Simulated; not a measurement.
# CuTe: LAPW beside PAW

The same cell of CuTe is computed with LAPW, all electrons, PAW on the default files and datasets made for this crystal, to set the results side by side.

Computed with an electronic-structure code (DFT PBE, scalar-relativistic, unless a step's input says otherwise).

### Step 1. The structure to begin with

It takes space group Pmmn (No. 59, orthorhombic). Conventional cell: a = 3.100 Å, b = 4.020 Å, c = 6.860 Å, α = 90.00°, β = 90.00°, γ = 90.00°. Cu (site symmetry mm2) has 4 Te at 2.54 to 2.73 Å and 4 Cu at 2.63 Å as nearest neighbours. Te (site symmetry mm2) has 4 Cu at 2.54 to 2.73 Å as nearest neighbours.

As a file:

```xyz
4
Lattice="3.1000 0.0000 0.0000 0.0000 4.0200 0.0000 0.0000 0.0000 6.8600" Properties=species:S:1:pos:R:3 pbc="T T T"
Cu    0.0000    2.0100    3.0801
Cu    1.5500    0.0000    3.7799
Te    0.0000    0.0000    1.5298
Te    1.5500    2.0100    5.3302
```

The geometry is a database entry used as it stands. It may stem from high pressure or temperature, or be incomplete, so it serves as a test cell.

Atoms are numbered in the order of the input: Cu1, Cu2, Te3, Te4.

### Step 2. LAPW, all electrons

The input, input.yaml:

```yaml
crystal:
  lattice:
    - [3.1, 0.0, 0.0]
    - [0.0, 4.02, 0.0]
    - [0.0, 0.0, 6.86]
  atoms:
    - { symbol: Cu, position: [0.0, 0.5, 0.449] }
    - { symbol: Cu, position: [0.5, 0.0, 0.551] }
    - { symbol: Te, position: [0.0, 0.0, 0.223] }
    - { symbol: Te, position: [0.5, 0.5, 0.777] }
kpoints:
  mp_grid: { grid: [11, 8, 5] }
  band_path:
    path:
      - [0.0, 0.0, 0.0]
      - [0.5, 0.0, 0.0]
      - [0.5, 0.5, 0.0]
      - [0.0, 0.5, 0.0]
      - [0.0, 0.0, 0.0]
      - [0.0, 0.0, 0.5]
      - [0.5, 0.0, 0.5]
      - [0.5, 0.5, 0.5]
      - [0.0, 0.5, 0.5]
    npoints: 8
scf:
  occupations: { method: fermi_dirac, width: 0.05 }
hamiltonian:
  xc: pbe
  pseudopotentials: { kind: all_electron, lapw: { basis_error: 0.0005 } }
output:
  forces: true
  stress: true
  eigenvalues: true
  fatbands: true
  populations: true
  dos: { projected: true, de: 0.2, e_range: [-14, 8] }
```

What it wrote:

```text
Cu: projections on atomic orbitals take those of the free atom 1s2 2s2 2p6 3s2 3p6 3d10 4s1, of charge +0.00 (hamiltonian.pseudopotentials.projection_atoms)
Te: projections on atomic orbitals take those of the free atom 1s2 2s2 2p6 3s2 3p6 3d10 4s2 4p6 4d10 5s2 5p4, of charge +0.00 (hamiltonian.pseudopotentials.projection_atoms)
LAPW: plane waves up to 9.353 Å⁻¹, error target 5.0e-4 eV per atom; small_component_spin mean_spin; Cu in spheres of 1.251 Å, 19 of its electrons in bands, Dirac shells []; Te in spheres of 1.287 Å, 24 of its electrons in bands, Dirac shells []
Engine: dft
Pseudopotentials: kind: all_electron
Pseudopotential: Cu, LAPW, valence charge 19, Koelling and Harmon's equation, gaussian nucleus
Pseudopotential: Te, LAPW, valence charge 24, Koelling and Harmon's equation, gaussian nucleus
Functional definition: PBE
  parameter kappa = 0.804
  parameter beta = 0.06672455060314922
  exchange = pbe_x(kappa = kappa, mu = beta*pi^2/3)
  correlation = pbe_c(beta = beta)
Crystal: 4 atoms, lattice volume = 85.489 Å³
Basis set: ecut = 333.3199372205528 eV, 1171 PW (Γ), exchange–correlation at level 2
Bands: 52, of which v1, the nominal top of the filled ones, is band 43 counted from 1 (42 counted from 0)
Symmetry: 8 space group operations
Space group: Pmmn (ITA 59), of the structure as read, at distance tolerance 4.4e-5 Å
k-points: 90 of 440
Non-local potential: Cu, projectors of the file, none
Non-local potential: Te, projectors of the file, none
Initial density: superposition of atomic densities (chi_scale 0.1, normalization cell, long waves kept (reshape's long-wave potential 0.15 eV rms))
Initial wavefunctions: plane waves of lowest kinetic energy (no species holds an atomic orbital)
Functional: x = pbe(κ = 0.804, μ = 0.2195149727645171), c = pbe(β = 0.06672455060314922)
iter 1 solved again at ethr=1.69e-3 eV; its pass at ethr=1.00e-1 eV (dr2=1.45e0 eV) is discarded
SCF iter   1: F=—  HF=-459839.057757 eV  |F-HF|=—  |Δ(HF+E_count)|=         —  Δρ=3.58e-2  dr2=1.45e0  ethr=1.69e-3  ⟨swp⟩=2.0  Hψ=30964  notcnv=0
preconditioner: auto → LDOS  [metal: Δε(μ)=0.013 eV  Ē_g=9.021 eV  σ=0.050 eV  W_gap=0.06  n_scr=32 (ndim 8)  ℏωp=23.4 eV  f_vac=0.084  D(μ)=1.96/eV (n_scr^D=12)  β→1.0]
SCF iter   2: F=—  HF=-459840.622685 eV  |F-HF|=—  |Δ(HF+E_count)|=    1.56e0  Δρ=2.71e-2  dr2=3.65e0  ethr=1.69e-3  ⟨swp⟩=3.3  Hψ=16146  notcnv=0
SCF iter   3: F=—  HF=-459837.830086 eV  |F-HF|=—  |Δ(HF+E_count)|=    2.79e0  Δρ=9.95e-3  dr2=4.10e-1  ethr=1.69e-3  ⟨swp⟩=3.0  Hψ=14551  notcnv=0
iter 4 solved again at ethr=1.14e-5 eV; its pass at ethr=4.77e-4 eV (dr2=9.82e-3 eV) is discarded
SCF iter   4: F=—  HF=-459837.417286 eV  |F-HF|=—  |Δ(HF+E_count)|=   4.13e-1  Δρ=2.16e-3  dr2=9.89e-3  ethr=1.14e-5  ⟨swp⟩=2.0  Hψ=23805  notcnv=0
SCF iter   5: F=—  HF=-459837.414331 eV  |F-HF|=—  |Δ(HF+E_count)|=         —  Δρ=5.92e-4  dr2=3.72e-4  ethr=1.14e-5  ⟨swp⟩=2.0  Hψ=12984  notcnv=0
the basis was enlarged: its passes take 797.6 KiB over the memory plan, 1 of 1 planned eigensolver slots
SCF iter   6: F=—  HF=-459837.414339 eV  |F-HF|=—  |Δ(HF+E_count)|=   8.32e-6  Δρ=1.19e-4  dr2=2.27e-5  ethr=4.32e-7  ⟨swp⟩=2.0  Hψ=12984  notcnv=0
SCF iter   7: F=—  HF=-459837.414349 eV  |F-HF|=—  |Δ(HF+E_count)|=   1.03e-5  Δρ=2.11e-5  dr2=3.67e-7  ethr=2.64e-8  ⟨swp⟩=2.9  Hψ=13153  notcnv=0
SCF iter   8: F=-459837.414349 eV  HF=-459837.414349 eV  |F-HF|=4.78e-8  |Δ(HF+E_count)|=   4.79e-8  Δρ=7.75e-6  dr2=5.34e-8  ethr=4.27e-10  ⟨swp⟩=3.0  Hψ=13627  notcnv=0
SCF 1 converged in 8 iterations: F = -459837.414349 eV  dr2 = 5.34e-8
NSCF: frozen V_eff on 65 k-points
SCF converged after 8 iterations
Free energy (F): -459837.414349 eV
Harris-Foulkes:  -459837.414349 eV  (|F-HF|=4.78e-8)
Internal energy: -459837.404149 eV  (E = F + TS)
E sigma→0 (E₀):  -459837.409249 eV
Entropy (-TS):   -0.010200 eV (-2.550 meV/atom)
Fermi energy:    13.509589 eV
--- Per-component energies (eV) ---
  E_band       = -2975.102308
  E_kinetic    = 482134.618438
  E_xc         = -13266.185096
  E_electrostatic = -928705.837491  (all electrons and nuclei)
  E_smearing   = -0.010200  (= −TS)
  E_closure    = 0.000000  (closes the sum)
  E_atoms      = -459823.536489  (free atoms, spherical and without spin; not in F)
  Σ components = -459837.414349   (vs F -459837.414349, Δ=0.00e0)
  Basis errors (estimates in eV, not in F): energy 2.1e-4 per atom: plane waves 1.9e-4 (1.0e-4 summed), levels above the bands 3.0e-71, relativity 1.7e-8, radial functions 2.0e-5, core shells 6.8e-8; eigenvalues (radial functions only) 3.9e-7; not estimated: angular momenta, meshes, grids; target (lapw.basis_error) 5.0e-4; muffin-tin radii Cu 1.251 Å, Te 1.287 Å
--- Forces (eV/Å), atoms counted from 1 ---
  atom   1  Cu     0.00000000     0.00000000     0.22270914
  atom   2  Cu     0.00000000     0.00000000    -0.22270914
  atom   3  Te     0.00000000     0.00000000    -0.51985361
  atom   4  Te     0.00000000     0.00000000     0.51985361
  max |Σ_I F_I| component: 0.00e0 eV/Å
--- Stress (GPa, compression-positive) ---
        5.588939       0.000000       0.000000
        0.000000       5.453121       0.000000
        0.000000       0.000000       5.717312
  P = ⅓ Tr σ = 5.5865 GPa (55.865 kbar)
--- Band table (eV; the first three rows and the last of 90) ---
  k-point 0: bands = ["-146.3138", "-146.3138", "-99.2438", "-99.2377", "-96.4220", "-96.4220", "-96.3267", "-96.3267", "-96.3126", "-96.3125", "-56.6813", "-56.6655", "-56.6645", "-56.6374", "-56.5683", "-56.5449", "-23.7910", "-23.7909", "-23.7120", "-23.7105", "-23.6945", "-23.6938", "-23.6418", "-23.6385", "-23.6325", "-23.6316", "-0.0001", "1.1000", "6.5775", "9.0497", "9.0964", "9.9939", "10.0034", "10.1489", "10.3468", "10.4450", "10.7941", "10.9727", "11.0606", "11.5009", "12.5075", "13.7729", "15.1735", "15.4273", "15.9711", "16.9544", "17.2666", "18.4223", "20.7917", "21.2353", "22.1849", "22.7517"]
  k-point 1: bands = ["-146.3138", "-146.3138", "-99.2438", "-99.2377", "-96.4220", "-96.4220", "-96.3267", "-96.3267", "-96.3126", "-96.3125", "-56.6813", "-56.6655", "-56.6645", "-56.6374", "-56.5683", "-56.5449", "-23.7910", "-23.7909", "-23.7120", "-23.7105", "-23.6944", "-23.6939", "-23.6417", "-23.6386", "-23.6324", "-23.6317", "0.0780", "0.9681", "6.8514", "8.9081", "9.0547", "10.0034", "10.0309", "10.0612", "10.4425", "10.4733", "10.7940", "10.9718", "11.1163", "11.5009", "12.0362", "13.5123", "15.5198", "15.6209", "16.1812", "16.8058", "17.6984", "18.0157", "21.0039", "21.7657", "22.2589", "22.9707"]
  k-point 2: bands = ["-146.3138", "-146.3138", "-99.2438", "-99.2377", "-96.4220", "-96.4220", "-96.3268", "-96.3267", "-96.3126", "-96.3125", "-56.6813", "-56.6655", "-56.6645", "-56.6374", "-56.5683", "-56.5449", "-23.7910", "-23.7909", "-23.7120", "-23.7105", "-23.6944", "-23.6939", "-23.6416", "-23.6386", "-23.6323", "-23.6318", "0.2847", "0.6793", "7.5065", "8.4368", "8.9970", "9.9130", "10.0034", "10.1555", "10.4385", "10.6526", "10.7939", "10.9715", "11.2376", "11.4414", "11.5009", "13.1177", "15.7289", "15.9533", "16.5112", "16.5343", "18.0020", "18.4866", "21.1536", "21.4683", "21.7222", "22.3327"]
  k-point 89: bands = ["-146.3137", "-146.3137", "-99.2405", "-99.2405", "-96.4234", "-96.4234", "-96.3267", "-96.3267", "-96.3125", "-96.3125", "-56.6653", "-56.6653", "-56.6622", "-56.6622", "-56.5576", "-56.5576", "-23.7352", "-23.7352", "-23.7180", "-23.7180", "-23.7057", "-23.7057", "-23.6390", "-23.6390", "-23.6267", "-23.6267", "3.0688", "3.0688", "7.6606", "7.6606", "9.2852", "9.2852", "9.9459", "9.9459", "10.1804", "10.1804", "10.3931", "10.3931", "11.0944", "11.0944", "11.4680", "11.4680", "12.0099", "12.0099", "16.6301", "16.6301", "17.2605", "17.2605", "19.0170", "19.0170", "19.9871", "19.9871"]
--- Löwdin populations: 4 sites ---
  site symbol       q [e]
     0     Cu     28.5299
     1     Cu     28.5299
     2     Te     52.2390
     3     Te     52.2390
  spilling = 0.002854 (of n_electrons = 162.000000)
```

Run time: 2.4 min. Hardware: 1 thread, shared host.

Read from it: pressure 5.59 GPa; no gap; largest force 0.520 eV/Å.

At the corners of the path (eV, zero at the Fermi level):

```
point  band 39  band 40  band 41  band 42  band 43  band 44  band 45
    Γ    -2.45    -2.01    -1.00     0.26     1.66     1.92     2.46
    X    -2.49    -2.49    -1.42    -1.42     0.51     0.51     3.24
    S    -2.25    -2.25    -1.85    -1.85    -1.76    -1.76     2.16
    Y    -2.47    -2.47    -2.34    -2.34     3.16     3.16     4.43
    Γ    -2.45    -2.01    -1.00     0.26     1.66     1.92     2.46
    Z    -2.25    -2.17    -2.01    -0.46     2.27     2.50     2.94
    U    -2.38    -2.38    -0.66    -0.66     0.53     0.53     1.50
    R    -2.33    -2.33    -2.10    -2.10    -1.59    -1.59     3.50
    T    -2.47    -2.47    -1.93    -1.93     1.71     1.71     3.18
```

States per cell in windows of 1 eV (zero at the Fermi level; grid of 0.20 eV, so sharp peaks spill over the borders):

```
from  to  total  Cu 3d  Te 5p  Cu 4s
 -10  -9   0.00   0.00   0.00   0.00
  -9  -8   0.00   0.00   0.00   0.00
  -8  -7   0.00   0.00   0.00   0.00
  -7  -6   0.55   0.05   0.31   0.13
  -6  -5   2.68   0.52   1.55   0.45
  -5  -4   3.45   1.67   1.44   0.19
  -4  -3   8.65   6.71   1.60   0.10
  -3  -2   8.56   7.73   0.66   0.05
  -2  -1   3.91   2.06   1.56   0.12
  -1   0   2.11   0.66   1.28   0.05
   0   1   0.99   0.18   0.73   0.01
   1   2   0.56   0.03   0.40   0.05
   2   3   2.07   0.07   0.77   0.52
   3   4   2.53   0.08   0.71   0.84
   4   5   1.72   0.03   0.27   0.44
```

### Step 3. PAW on the default files

Changes to input.yaml since step 2:

```diff
@@ -28,3 +28,3 @@
   xc: pbe
-  pseudopotentials: { kind: all_electron, lapw: { basis_error: 0.0005 } }
+  pseudopotentials: { kind: paw }
 output:
@@ -33,4 +33,5 @@
   eigenvalues: true
-  fatbands: true
+  efg: { contact_densities: true }
   populations: true
+  bader: true
   dos: { projected: true, de: 0.2, e_range: [-14, 8] }
```

What it wrote:

```text
Te: output.efg is read without spin–orbit coupling, which moves field gradients at and beside such atoms by some per cent and up to a factor of two; PAW files take it under magnetization.noncollinear and magnetization.spin_orbit
[... 1 set-up line as earlier in the session ...]
Pseudopotentials: kind: paw
Pseudopotential: Cu, paw, valence charge 19, recommended cutoff 420 eV (normal)
Pseudopotential: Te, paw, valence charge 16, recommended cutoff 420 eV (normal)
[... 5 set-up lines as earlier in the session ...]
Crystal: 4 atoms, lattice volume = 85.489 Å³
Basis set: ecut = 420 eV, 1697 PW (Γ), exchange–correlation on 48×54×96 points (8 copies of the dense FFT grid, shifted against one another)
Bands: 42, of which v1, the nominal top of the filled ones, is band 35 counted from 1 (34 counted from 0)
[... 2 set-up lines as earlier in the session ...]
k-points: 90 of 440
Non-local potential: Cu, projectors of the file, l = 0: 3, l = 1: 2, l = 2: 3, l = 3: 1
Non-local potential: Te, projectors of the file, l = 0: 2, l = 1: 2, l = 2: 2, l = 3: 2
PAW form: soft (Blöchl's): semilocal exchange-correlation on the pseudo side does not see the compensation charge
PAW one-centre angular grid: Cu, 590 points (default); XC on 64 Gauss nodes
PAW one-centre angular grid: Te, 590 points (default); XC on 64 Gauss nodes
Initial density: superposition of atomic densities (neutral atoms: chi_scale 0, normalization atom), corrected by the library's trained network
Initial wavefunctions: pseudopotential atomic-orbital guess
[... 1 set-up line as earlier in the session ...]
SCF iter   1: F=—  HF=-27210.360432 eV  |F-HF|=—  |Δ(HF+E_count)|=         —  Δρ=2.50e-3  dr2=7.41e-3  ethr=1.77e-3  ⟨swp⟩=6.8  Hψ=15271  notcnv=0  defer=25
preconditioner: auto → LDOS  [metal: Δε(μ)=0.012 eV  Ē_g=8.806 eV  σ=0.050 eV  W_gap=0.06  n_scr=24 (ndim 8)  ℏωp=23.4 eV  f_vac=0.062  D(μ)=1.16/eV (n_scr^D=4)  β→1.0]
SCF iter   2: F=—  HF=-27210.360219 eV  |F-HF|=—  |Δ(HF+E_count)|=   2.13e-4  Δρ=1.13e-3  dr2=1.94e-3  ethr=1.06e-5  ⟨swp⟩=2.0  Hψ=6681  notcnv=0  defer=191
SCF iter   3: F=—  HF=-27210.359841 eV  |F-HF|=—  |Δ(HF+E_count)|=   3.78e-4  Δρ=4.83e-4  dr2=2.32e-4  ethr=2.77e-6  ⟨swp⟩=2.0  Hψ=5891  notcnv=0  defer=191
SCF iter   4: F=—  HF=-27210.359812 eV  |F-HF|=—  |Δ(HF+E_count)|=   2.93e-5  Δρ=1.01e-4  dr2=7.14e-6  ethr=3.32e-7  ⟨swp⟩=2.0  Hψ=5883  notcnv=0  defer=191
SCF iter   5: F=—  HF=-27210.359814 eV  |F-HF|=—  |Δ(HF+E_count)|=   2.23e-6  Δρ=8.71e-5  dr2=4.13e-6  ethr=1.02e-8  ⟨swp⟩=2.0  Hψ=6733  notcnv=0  defer=191
SCF iter   6: F=—  HF=-27210.359813 eV  |F-HF|=—  |Δ(HF+E_count)|=   9.20e-7  Δρ=1.50e-5  dr2=1.30e-7  ethr=5.91e-9  ⟨swp⟩=2.0  Hψ=4778  notcnv=0  defer=191
SCF iter   7: F=-27210.359813 eV  HF=-27210.359813 eV  |F-HF|=7.71e-10  |Δ(HF+E_count)|=   2.97e-8  Δρ=3.34e-6  dr2=5.55e-9  ethr=1.43e-10  ⟨swp⟩=9.4  Hψ=15784  notcnv=0
SCF 1 converged in 7 iterations: F = -27210.359813 eV  dr2 = 5.55e-9
NSCF: frozen V_eff on 65 k-points
SCF converged after 7 iterations
Free energy (F): -27210.359813 eV
Harris-Foulkes:  -27210.359813 eV  (|F-HF|=7.71e-10)
Internal energy: -27210.349634 eV  (E = F + TS)
E sigma→0 (E₀):  -27210.354723 eV
Entropy (-TS):   -0.010180 eV (-2.545 meV/atom)
Fermi energy:    11.957061 eV
--- Per-component energies (eV) ---
  E_band       = -1342.242962
  E_kinetic    = 963.945290
  E_local      = -15066.028471  (includes V_loc(G=0)·N_el)
  E_nonlocal   = 167.896226
  E_hartree    = 7354.551341
  E_xc         = -428.118454
  E_vxc        = -440.050898  (∫ρ·V_xc dr)
  E_paw        = -12657.906604  (= ΣΔE_a)
  E_vpaw       = -1677.114545  (= ΣTr[D̂ρ^β])
  E_aug_tail   = 0.000155  (compensation charges beyond the density's cutoff)
  E_ewald      = -7544.689117
  E_smearing   = -0.010180  (= −TS)
  E_closure    = 0.000000  (closes the sum)
  Σ components = -27210.359813   (vs F -27210.359813, Δ=0.00e0)
--- Forces (eV/Å), atoms counted from 1 ---
  atom   1  Cu     0.00000000     0.00000000     0.22288025
  atom   2  Cu     0.00000000     0.00000000    -0.22288025
  atom   3  Te     0.00000000     0.00000000    -0.51963058
  atom   4  Te     0.00000000     0.00000000     0.51963058
  max |Σ_I F_I| component: 0.00e0 eV/Å
--- Stress (GPa, compression-positive) ---
        5.589779       0.000000       0.000000
        0.000000       5.444082       0.000000
        0.000000       0.000000       5.708063
  P = ⅓ Tr σ = 5.5806 GPa (55.806 kbar)
--- PAW observables at the nuclei: V_zz in 10²¹ V/m², potentials from the cell's mean, atoms counted from 1 ---
  atom   1  Cu V_zz =    -2.056653   η = 0.1078   by run symmetry: allowed
            electrostatic potential = -3758.527839 V   contact ρ = 147555.761409 e/Å³
  atom   2  Cu V_zz =    -2.056653   η = 0.1078   by run symmetry: allowed
            electrostatic potential = -3758.527839 V   contact ρ = 147555.761409 e/Å³
  atom   3  Te V_zz =   +33.756025   η = 0.2003   by run symmetry: allowed
            electrostatic potential = -8649.970122 V   contact ρ = 1468752.807578 e/Å³
  atom   4  Te V_zz =   +33.756025   η = 0.2003   by run symmetry: allowed
            electrostatic potential = -8649.970122 V   contact ρ = 1468752.807578 e/Å³
--- Band table (eV; the first three rows and the last of 90) ---
  k-point 0: bands = ["-100.7974", "-100.7914", "-58.2368", "-58.2212", "-58.2202", "-58.1929", "-58.1127", "-58.0893", "-25.3507", "-25.3506", "-25.2682", "-25.2667", "-25.2488", "-25.2481", "-25.1837", "-25.1804", "-25.1745", "-25.1736", "-1.5540", "-0.4537", "5.0250", "7.4985", "7.5420", "8.4401", "8.4523", "8.5968", "8.7926", "8.8937", "9.2430", "9.4213", "9.5059", "9.9505", "10.9558", "12.2208", "13.6217", "13.8715", "14.4203", "15.3969", "15.7150", "16.8707", "19.2400", "19.6868"]
  k-point 1: bands = ["-100.7974", "-100.7914", "-58.2368", "-58.2211", "-58.2202", "-58.1929", "-58.1127", "-58.0893", "-25.3507", "-25.3506", "-25.2682", "-25.2667", "-25.2488", "-25.2482", "-25.1837", "-25.1805", "-25.1744", "-25.1737", "-1.4760", "-0.5855", "5.2990", "7.3565", "7.5003", "8.4523", "8.4799", "8.5070", "8.8912", "8.9189", "9.2429", "9.4203", "9.5619", "9.9505", "10.4836", "11.9601", "13.9639", "14.0696", "14.6299", "15.2485", "16.1466", "16.4646", "19.4535", "20.2158"]
  k-point 2: bands = ["-100.7974", "-100.7914", "-58.2368", "-58.2211", "-58.2202", "-58.1929", "-58.1127", "-58.0893", "-25.3507", "-25.3506", "-25.2681", "-25.2667", "-25.2487", "-25.2482", "-25.1836", "-25.1805", "-25.1742", "-25.1738", "-1.2695", "-0.8741", "5.9542", "6.8849", "7.4429", "8.3634", "8.4523", "8.6007", "8.8872", "9.0982", "9.2429", "9.4204", "9.6838", "9.8872", "9.9505", "11.5651", "14.1729", "14.4026", "14.9544", "14.9831", "16.4504", "16.9342", "19.6038", "19.9162"]
  k-point 89: bands = ["-100.7942", "-100.7942", "-58.2208", "-58.2208", "-58.2174", "-58.2174", "-58.1024", "-58.1024", "-25.2914", "-25.2914", "-25.2723", "-25.2723", "-25.2654", "-25.2654", "-25.1810", "-25.1810", "-25.1686", "-25.1686", "1.5164", "1.5164", "6.1064", "6.1064", "7.7332", "7.7332", "8.3944", "8.3944", "8.6264", "8.6264", "8.8370", "8.8370", "9.5434", "9.5434", "9.9158", "9.9158", "10.4597", "10.4597", "15.0791", "15.0791", "15.7083", "15.7083", "17.4661", "17.4661"]
--- Löwdin populations: 4 sites ---
  site symbol       q [e]
     0     Cu     18.5465
     1     Cu     18.5465
     2     Te     16.2216
     3     Te     16.2216
  spilling = 0.006626 (of n_electrons = 70.000000)
--- Bader charges: 4 sites ---
  site symbol  charge [e]  shift [e]
     0     Cu      0.1146     0.0032
     1     Cu      0.1146     0.0032
     2     Te     -0.1146     0.0032
     3     Te     -0.1146     0.0032
  estimated error of the sums over rays = 5.0e-4 e
```

It took 50 s on 1 thread, shared host.

In short: pressure 5.58 GPa; no gap; largest force 0.520 eV/Å; Vzz Cu1 -2.06 (η = 0.11), Te3 33.8 (η = 0.20) (10²¹ V/m²).

```
atom  Bader charge (e)  basin volume (Å³)
 Cu1             +0.11              13.11
 Te3             -0.11              29.64
```

(Part 1 of 2 ends here.)

Hardware used for the timed runs behind this: one thread of Arm Neoverse V2 (where recorded). Some machines were shared, and the program was a development build.
